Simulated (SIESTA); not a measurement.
# BAs: Wannier functions with PBEsol

The system is BAs.

```
As B
1.0
    -0.02941    2.39240    2.35602
     2.39121   -0.00440    2.33101
     2.41283    2.38901   -0.02603
As B
1 1
Cartesian
  3.5810 3.5828 3.4958
  0.0000 0.0000 0.0000
```

The cell isn't the ideal one: cell strained at random at fixed volume.

```json
{
  "Program": "SIESTA 5.4.2",
  "Task": "Wannier functions",
  "Functional": "PBEsol",
  "Potentials or basis": "PseudoDojo 0.4 standard (PBEsol files)",
  "Basis": "TZP (energy shift 0.003 Ry; two zetas on semicore shells)",
  "Grid cutoff": "500 Ry",
  "Energy shift": "0.003 Ry",
  "k mesh": "8 × 8 × 8",
  "Occupations": "fermi-dirac, width 0.05 eV",
  "Spin": "no spin polarisation",
  "Wannier functions": "9",
  "bands left out below": "0",
  "Projections": "[\"As:d\", \"As:s\", \"As:p\"]",
  "Wannier mesh": "6 × 6 × 6"
}
```

The pressure is 1.6 GPa, the largest force is 0.174 eV/Å and the band gap on the k mesh is 0.94 eV, indirect (least direct gap 2.95 eV). The total Wannier spread is 6.97 Å² over 9 functions.

Forces in eV/Å, atoms in the order of the input:
```
As  -0.008 -0.166 -0.027
B    0.008  0.171  0.027
```

Stress tensor (GPa, compression positive):
```
-0.68  0.56  3.59
 0.56  1.35  0.14
 3.59  0.14  4.23
```

Wannier centres (Å) and spreads (Å²):
| function | x | y | z | spread |
| --- | --- | --- | --- | --- |
| 1 | 3.583 | 3.581 | 3.510 | 0.255 |
| 2 | 3.569 | 3.578 | 3.507 | 0.262 |
| 3 | 3.592 | 3.586 | 3.481 | 0.266 |
| 4 | 3.591 | 3.591 | 3.503 | 0.255 |
| 5 | 3.570 | 3.577 | 3.477 | 0.272 |
| 6 | 11.386 | 2.999 | 5.208 | 1.437 |
| 7 | 3.008 | 4.155 | 2.936 | 1.400 |
| 8 | 3.002 | 3.012 | 4.064 | 1.432 |
| 9 | 6.565 | 6.543 | 4.029 | 1.395 |

It took 75 s on 1 thread of Arm Neoverse V2, on a shared host, peak memory 0.36 GiB.

Caveat: the basis of atomic orbitals isn't converged, which shifts pressures, moduli and gaps. A k mesh can miss the band edges.
